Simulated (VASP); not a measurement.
# SiO2 (Quartz) (P3_121) in VASP: further runs

The runs below take SiO2 (Quartz) through relaxation of cell and atoms, with PBE.

Everything below comes from runs of VASP 6.6.1. Logs are shortened: lines on timing, memory, paths and dates and some standing lists are left out, and cuts for length are marked.

## (1) Starting point

It takes space group P3_121 (No. 152, trigonal). The conventional cell has a = 4.916 Å, b = 4.916 Å, c = 5.409 Å, α = 90.00°, β = 90.00°, γ = 120.00°. Si (site symmetry 2) has 4 O at 1.61 Å as nearest neighbours. O (site symmetry 1) has 2 Si at 1.61 Å as nearest neighbours.

## (2) Relaxation of cell and atoms, PBE

File INCAR:

```
PREC     = Accurate       # precision mode
ENCUT    = 300            # plane-wave cutoff, eV
EDIFF    = 1E-6           # SCF threshold, eV
ISMEAR   = 0              # smearing method
SIGMA    = 0.03           # smearing width, eV
LREAL    = F              # projectors in reciprocal space
LASPH    = T              # aspherical terms in the spheres
NELM     = 80             # most SCF steps
ALGO     = Normal         # electronic algorithm
ISIF     = 3              # what is computed and relaxed
LWAVE    = F              # write WAVECAR
LCHARG   = F              # write CHGCAR
GGA      = PE             # functional
IBRION   = 2              # ionic algorithm
NSW      = 90             # ionic steps
EDIFFG   = -0.01          # ionic threshold
```

File KPOINTS:

```
regular mesh
0
Gamma
  3 3 3
```

File POSCAR:

```
SiO2
1.0
    4.9158000000      0.0000000000      0.0000000000
   -2.4579000000      4.2572076799      0.0000000000
    0.0000000000      0.0000000000      5.4091000000
Si O
3 6
Direct
    0.5303000000      0.0000000000      0.3333333333
    0.0000000000      0.5303000000      0.6666666667
    0.4697000000      0.4697000000      0.0000000000
    0.1462000000      0.4142000000      0.8810000000
    0.5858000000      0.7320000000      0.2143333333
    0.2680000000      0.8538000000      0.5476666667
    0.4142000000      0.1462000000      0.1190000000
    0.7320000000      0.5858000000      0.7856666667
    0.8538000000      0.2680000000      0.4523333333
```

Potentials or basis: VASP PAW PBE potentials, release 64 (Si, O_s).

The run is started by

```sh
$ cat potpaw_PBE.64/Si/POTCAR potpaw_PBE.64/O_s/POTCAR > POTCAR
$ mpirun -np 4 vasp_std > vasp.out
```

OUTCAR:

```text
PREC = Accurate
   ENCUT = 300
   EDIFF = 1E-6
   ISMEAR = 0
   LREAL = F
   LASPH = T
   NELM = 80
   ISIF = 3
   GGA = PE
   IBRION = 2
   NSW = 90
   EDIFFG = -0.01

 ion  position               nearest neighbor table
   1  0.530  0.000  0.333-   5 1.61   9 1.61   7 1.61   6 1.61   3 3.06   3 3.06   2 3.06   2 3.06

   2  0.000  0.530  0.667-   6 1.61   8 1.61   4 1.61   9 1.61   3 3.06   3 3.06   1 3.06   1 3.06

   3  0.470  0.470  0.000-   7 1.61   4 1.61   5 1.61   8 1.61   1 3.06   1 3.06   2 3.06   2 3.06

   4  0.146  0.414  0.881-   3 1.61   2 1.61
   5  0.586  0.732  0.214-   1 1.61   3 1.61
   6  0.268  0.854  0.548-   2 1.61   1 1.61
   7  0.414  0.146  0.119-   3 1.61   1 1.61
   8  0.732  0.586  0.786-   2 1.61   3 1.61
   9  0.854  0.268  0.452-   1 1.61   2 1.61

  LATTYP: Found a hexagonal cell.
 ALAT       =     4.9158000000
 C/A-ratio  =     1.1003498922

  Lattice vectors:

 A1 = (   4.9158000000,   0.0000000000,   0.0000000000)
 A2 = (  -2.4579000000,   4.2572076799,   0.0000000000)
 A3 = (   0.0000000000,   0.0000000000,   5.4091000000)

Analysis of symmetry for initial positions (statically):
=====================================================================
 Subroutine PRICEL returns:
 Original cell was already a primitive cell.

 Routine SETGRP: Setting up the symmetry group for a
 hexagonal supercell.

 Subroutine GETGRP returns: Found  6 space group operations
 (whereof  2 operations were pure point group operations)
 out of a pool of 24 trial point group operations.

The static configuration has the point symmetry C_2 .
 The point group associated with its full space group is D_3 .

Analysis of symmetry for dynamics (positions and initial velocities):
=====================================================================
 Subroutine PRICEL returns:
 Original cell was already a primitive cell.

 Routine SETGRP: Setting up the symmetry group for a
 hexagonal supercell.

 Subroutine GETGRP returns: Found  6 space group operations
 (whereof  2 operations were pure point group operations)
 out of a pool of 24 trial point group operations.

The dynamic configuration has the point symmetry C_2 .
 The point group associated with its full space group is D_3 .

 Subroutine INISYM returns: Found  6 space group operations
 (whereof  2 operations are pure point group operations),
 and found     1 'primitive' translations

----------------------------------------------------------------------------------------

                                     Primitive cell

  volume of cell :     113.1994

  direct lattice vectors                    reciprocal lattice vectors
     4.915800000  0.000000000  0.000000000     0.203425689  0.117447876  0.000000000
    -2.457900000  4.257207680  0.000000000     0.000000000  0.234895752  0.000000000
     0.000000000  0.000000000  5.409100000     0.000000000  0.000000000  0.184873639

  length of vectors
     4.915800000  4.915800000  5.409100000     0.234895752  0.234895752  0.184873639

  position of ions in fractional coordinates (direct lattice)
     0.530300000  0.000000000  0.333333333
     1.000000000  0.530300000  0.666666667
     0.469700000  0.469700000  0.000000000
     0.146200000  0.414200000  0.881000000
     0.585800000  0.732000000  0.214333333
     0.268000000  0.853800000  0.547666667
     0.414200000  0.146200000  0.119000000
     0.732000000  0.585800000  0.785666667
     0.853800000  0.268000000  0.452333333

  ion indices of the primitive-cell ions
   primitive index   ion index
                 1           1
                 2           2
                 3           3
                 4           4
                 5           5
                 6           6
                 7           7
                 8           8
                 9           9

----------------------------------------------------------------------------------------

 KPOINTS: regular mesh

Automatic generation of k-mesh.
 Grid dimensions read from file:
 generate k-points for:    3    3    3

 Generating k-lattice:

  Cartesian coordinates                     Fractional coordinates (reciprocal lattice)
     0.067808563  0.039149292  0.000000000     0.333333333  0.000000000  0.000000000
     0.000000000  0.078298584  0.000000000     0.000000000  0.333333333  0.000000000
     0.000000000  0.000000000  0.061624546     0.000000000  0.000000000  0.333333333

  Length of vectors
     0.078298584  0.078298584  0.061624546

  Shift w.r.t. Gamma in fractional coordinates (k-lattice)
     0.000000000  0.000000000  0.000000000

 Subroutine IBZKPT returns following result:
 ===========================================

 Found      7 irreducible k-points:

 Following reciprocal coordinates:
            Coordinates               Weight
  0.000000  0.000000  0.000000      1.000000
  0.333333 -0.000000  0.000000      6.000000
  0.333333  0.333333  0.000000      2.000000
  0.000000  0.000000  0.333333      2.000000
  0.333333 -0.000000  0.333333      6.000000
  0.000000  0.333333  0.333333      6.000000
  0.333333  0.333333  0.333333      4.000000
   k-points           NKPTS =      7   k-points in BZ     NKDIM =      7   number of bands    NBANDS=     32
   number of dos      NEDOS =    301   number of ions     NIONS =      9
   total plane-waves  NPLWV =  25088
   dimension x,y,z NGX =    28 NGY =   28 NGZ =   32
   dimension x,y,z NGXF=    56 NGYF=   56 NGZF=   64
   ions per type =               3   6
   NGX,Y,Z   is equivalent  to a cutoff of   9.47,  9.47,  9.84 a.u.
   NGXF,Y,Z  is equivalent  to a cutoff of  18.94, 18.94, 19.67 a.u.
 SYSTEM =  unknown system
   PREC   = accura    normal or accurate (medium, high low for compatibility)
   ISTART =      0    job   : 0-new  1-cont  2-samecut
   ICHARG =      2    charge: 1-file 2-atom 10-const
   ISPIN  =      1    spin polarized calculation?
   LNONCOLLINEAR =      F non collinear calculations
   LSORBIT =      F    spin-orbit coupling
   LASPH  =      T    aspherical Exc in radial PAW
   ENCUT  =  300.0 eV  22.05 Ry    4.70 a.u.   6.94  6.94  7.64*2*pi/ulx,y,z
   NELM   =     80;   NELMIN=  2; NELMDL= -5     # of ELM steps
   EDIFF  = 0.1E-05   stopping-criterion for ELM
   LREAL  =      F    real-space projection
   EDIFFG = -.1E-01   stopping-criterion for IOM
   NSW    =     90    number of steps for IOM
   IBRION =      2    ionic relax: 0-MD 1-quasi-New 2-CG
   NFREE  =      1    steps in history (QN), initial steepest desc. (CG)
   ISIF   =      3    stress and relaxation
   ISYM   =      2    0-nonsym 1-usesym 2-fastsym
   POTIM  = 0.5000    time-step for ionic-motion
   TEBEG  =    0.0;   TEEND  =   0.0 temperature during run
   PSTRESS=    0.0 pullay stress
   NELECT =      48.0000    total number of electrons
   NUPDOWN=      -1.0000    fix difference up-down
   EMIN   =  10.00;   EMAX   =-10.00  energy-range for DOS
   EFERMI =   0.00;   METHOD = LEGACY
   ISMEAR =     0;   SIGMA  =   0.03  broadening in eV -4-tet -1-fermi 0-gaus
   EFERMI_NEDOS =   21; number of points for ismear=-14 and -15
   IALGO  =     38    algorithm
   IMIX   =      4    mixing-type and parameters
     AMIX     =   0.40;   BMIX     =  1.00
     AMIX_MAG =   1.60;   BMIX_MAG =  1.00
  volume/ion in A,a.u.               =      12.58        84.88
  Fermi-wavevector in a.u.,A,eV,Ry     =   1.229912  2.324196 20.581295  1.512683
  Thomas-Fermi vector in A             =   2.364781
   LORBIT       =      0    0 simple, 1 ext, 2 COOP (PROOUT), +10 PAW based schemes
   GGA     = PE    functional components
   LHFCALC =     F    Hartree Fock is set to
   AEXX    =    0.0000 exact exchange contribution
   IVDW    =     0    specifies the selected vdW correction
   LEPSILON=     F    determine dielectric tensor
   LRPA    =     F    only Hartree local field effects (RPA)
 conjugate gradient relaxation of ions
 non-spin polarized calculation
 Gauss-broadening in eV      SIGMA  =   0.03
  energy-cutoff  :      300.00
  volume of cell :      113.20
 maximum number of plane-waves:      1342
 NGX is ok and might be reduce to    28
   NGX = 13   NGY = 13   NGZ = 15

--------------------------------------- Ionic step        1  -------------------------------------------

 number of electron      48.0000002 magnetization

 Free energy of the ion-electron system (eV)
  ---------------------------------------------------
  ext. energy  EPLUGINS =         0.00000000
  ---------------------------------------------------
  free energy    TOTEN  =       -70.66036184 eV

  energy without entropy =      -70.66036184  energy(sigma->0) =      -70.66036184

------------------------ aborting loop because EDIFF is reached ----------------------------------------

  FORCE on cell =-STRESS in cart. coord.  units (eV):
  Direction    XX          YY          ZZ          XY          YZ          ZX
  --------------------------------------------------------------------------------------
  -------------------------------------------------------------------------------------
  Total        4.5725848      4.5725848      4.7028951      0.0000000      0.0000000      0.0000000
  in kB       64.7184790     64.7184790     66.5628368      0.0000000      0.0000000      0.0000000
  external PRESSURE =      65.3332649 kB  Pullay stress =       0.0000000 kB
[... 28 lines left out ...]
  energy  without entropy=      -70.6603618426  energy(sigma->0) =      -70.66036184

--------------------------------------- Ionic step        2  -------------------------------------------

 number of electron      48.0000108 magnetization

 E-fermi :   1.0107     XC(G=0):  -8.9149

 val. band max:        0.8411088058   @ k =   0.3333   0.3333   0.0000
 cond. band min:       6.1692358430   @ k =   0.0000   0.0000   0.0000
 fundamental gap:      5.3281270371
 Fermi energy:         1.0107211149

 k-point     1 :       0.0000    0.0000    0.0000
  band No.  band energies     occupation
      1     -18.1977      2.00000
      2     -16.8160      2.00000
      3     -16.8160      2.00000
      4     -16.2252      2.00000
      5     -16.2188      2.00000
      6     -16.2188      2.00000
[... 489 lines left out ...]
  energy  without entropy=      -70.7314942408  energy(sigma->0) =      -70.73149424

--------------------------------------- Ionic step        8  -------------------------------------------

 number of electron      48.0000048 magnetization

 Free energy of the ion-electron system (eV)
  ---------------------------------------------------
  ext. energy  EPLUGINS =         0.00000000
  ---------------------------------------------------
  free energy    TOTEN  =       -70.73150404 eV

  energy without entropy =      -70.73150404  energy(sigma->0) =      -70.73150404

 E-fermi :   1.3582     XC(G=0):  -9.0971

 val. band max:        1.1852908039   @ k =   0.3333   0.3333   0.0000
 cond. band min:       6.9340767223   @ k =   0.0000   0.0000   0.0000
 fundamental gap:      5.7487859184
 Fermi energy:         1.3582202375

 k-point     1 :       0.0000    0.0000    0.0000
  band No.  band energies     occupation
      1     -18.1252      2.00000
      2     -16.6509      2.00000
      3     -16.6509      2.00000
      4     -16.0263      2.00000
      5     -15.9982      2.00000
      6     -15.9982      2.00000
[... 270 lines left out ...]
  FREE ENERGIE OF THE ION-ELECTRON SYSTEM (eV)
  ---------------------------------------------------
  free  energy   TOTEN  =       -70.7315040415 eV

  energy  without entropy=      -70.7315040415  energy(sigma->0) =      -70.73150404

 reached required accuracy - stopping structural energy minimisation
```

Wall time 24 s (4 MPI ranks of AMD EPYC 7R43 (Zen 3), shared host); peak memory 0.08 GiB.

The run converged, but some of its settings lie outside the range that counts as converged, so its numbers aren't taken as properties of the crystal.

What came out:

* Free energy: -70.7315 eV
* Relaxed volume: 12.93 Å³/atom
* Relaxed cell: a = 4.960 Å, b = 4.960 Å, c = 5.462 Å, α = 90.00°, β = 90.00°, γ = 120.00°
* Space group after relaxing (to 0.05 Å): P3_121 (No. 152)
* Energy gained by relaxing: 7.9 meV/atom
* Ionic steps: 8
* Largest force after relaxing: 0.006 eV/Å
* Band gap on the k mesh: 5.75 eV, indirect (least direct gap 6.05 eV)

Caveat: the k mesh is coarse (spacing up to 0.49 Å⁻¹), so the values aren't converged; the cutoff is under 1.25 times the usual one of these potentials, so pressure, stress and relaxed cells hold a basis-set (Pulay) error; an odd mesh through Γ misses points on the zone boundary, where band edges often lie.

## (3) Relaxation of cell and atoms, PBE

This run uses another cell than the first one, of 12.93 Å³/atom, 1.028 times its volume.

INCAR: that of step 2 with these lines changed.

```diff
@@ -2,3 +2,3 @@
 ENCUT    = 300            # plane-wave cutoff, eV
-EDIFF    = 1E-6           # SCF threshold, eV
+EDIFF    = 1E-7           # SCF threshold, eV
 ISMEAR   = 0              # smearing method
@@ -15,2 +15,2 @@
 NSW      = 90             # ionic steps
-EDIFFG   = -0.01          # ionic threshold
+EDIFFG   = -0.005         # ionic threshold
```

KPOINTS is that of step 2.

File POSCAR:

```
SiO2                                    
1.0
    4.9597315650      0.0000000000      0.0000000000
   -2.4798657825      4.2952535312     -0.0000000000
    0.0000000000      0.0000000000      5.4620989560
  Si              O             
     3     6
Direct
     0.5307707161726984    0.0000000000000000    0.3333333332999970
     0.0000000000000000    0.5307707161726984    0.6666666667000030
     0.4692292838273016    0.4692292838273017    0.0000000000000000
     0.1447353266832987    0.4128340627170441    0.8814052227390233
     0.5871659372829565    0.7319012639662550    0.2147385560390203
     0.2680987360337449    0.8552646733167011    0.5480718894390263
     0.4128340627170438    0.1447353266832990    0.1185947772609768
     0.7319012639662548    0.5871659372829560    0.7852614439609796
     0.8552646733167015    0.2680987360337451    0.4519281105609739
```

Potentials or basis: VASP PAW PBE potentials, release 64 (Si, O_s).

The run is started by

```sh
$ cat potpaw_PBE.64/Si/POTCAR potpaw_PBE.64/O_s/POTCAR > POTCAR
$ mpirun -np 4 vasp_std > vasp.out
```

Wall time 47 s (4 MPI ranks of AMD EPYC 7R43 (Zen 3), shared host); peak memory 0.08 GiB.

The run converged, but some of its settings lie outside the range that counts as converged, so its numbers aren't taken as properties of the crystal.

What came out:

- Free energy: -70.7702 eV
- Relaxed volume: 13.02 Å³/atom
- Relaxed cell: a = 4.970 Å, b = 4.970 Å, c = 5.477 Å, α = 90.00°, β = 90.00°, γ = 120.00°
- Space group after relaxing (to 0.05 Å): P3_121 (No. 152)
- Energy gained by relaxing: 0.1 meV/atom
- Ionic steps: 15
- Largest force after relaxing: 0.004 eV/Å
- Band gap on the k mesh: 5.73 eV, indirect (least direct gap 6.04 eV)

Caveat: the k mesh is coarse (spacing up to 0.49 Å⁻¹), so the values aren't converged; the cutoff is under 1.25 times the usual one of these potentials, so pressure, stress and relaxed cells hold a basis-set (Pulay) error; an odd mesh through Γ misses points on the zone boundary, where band edges often lie.
